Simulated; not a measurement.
ZrSeS: the effect of functional

Crystal: ZrSeS.

```
CELL_PARAMETERS angstrom
3.69934 0.00000 0.00000
-1.84967 3.20372 0.00000
0.00000 0.00000 6.15056
ATOMIC_POSITIONS crystal
Zr 0.00000 0.00000 0.01251
Se 0.66667 0.33333 0.75338
S 0.33333 0.66667 0.23411
```

The cell comes from a database or a generator and needn't be the stable form of this composition.

The cell isn't the ideal one: volume scaled by 0.96.

Alike in all runs:

| Property | Result |
| --- | --- |
| Program | unnamed code |
| Task | single point |
| Potentials or basis | built-in PAW |
| k mesh | 8 × 8 × 5 |
| Occupations | fermi-dirac, width 0.05 eV |
| Spin | no spin polarisation |

| functional | cutoff | gap on the mesh (eV) | pressure (GPa) | largest force (eV/Å) |
| --- | --- | --- | --- | --- |
| LDA | 420 eV (not typed: the program's choice for these potentials) | 0.56 | -1.1 | 0.21 |
| PBEsol | 420 eV (not typed: the program's choice for these potentials) | 0.59 | 0.9 | 0.38 |
| r2SCAN | 500 eV (not typed: the program's choice for these potentials) | ? | ? | ? |

Question: What does the run with functional r2SCAN give?

Answer: gap on the mesh 0.97 eV; pressure 3.8 GPa; largest force 0.47 eV/Å.

Caveats: odd divisions of the mesh miss points on the zone boundary, where band edges often lie, so the gap on the mesh can be too wide; the PAW data sets come from PBE, with cores solved anew for the run's functional, which leaves a small shift of forces and pressure; this functional lacks dispersion, which binds the layers, so the pressure and a relaxed spacing across them are unreliable (some runs).

A k mesh can miss the band edges.

Runs at the PBE level aren't shown here.

Wall time of the runs with 3 atoms in the input: LDA single point, 3.5 s; PBEsol single point, 4.8 s; r2SCAN single point, 9 s. They ran on one thread of Intel Xeon at 2.3 GHz. Launch command: `dft run input.yaml --threads 1 --pin off --max-ram 3584MiB --backend cpu --events-out ev --progress --plain --runs-dir out`. Each time covers all that its run computed. The hosts were shared, and the program was a development build.
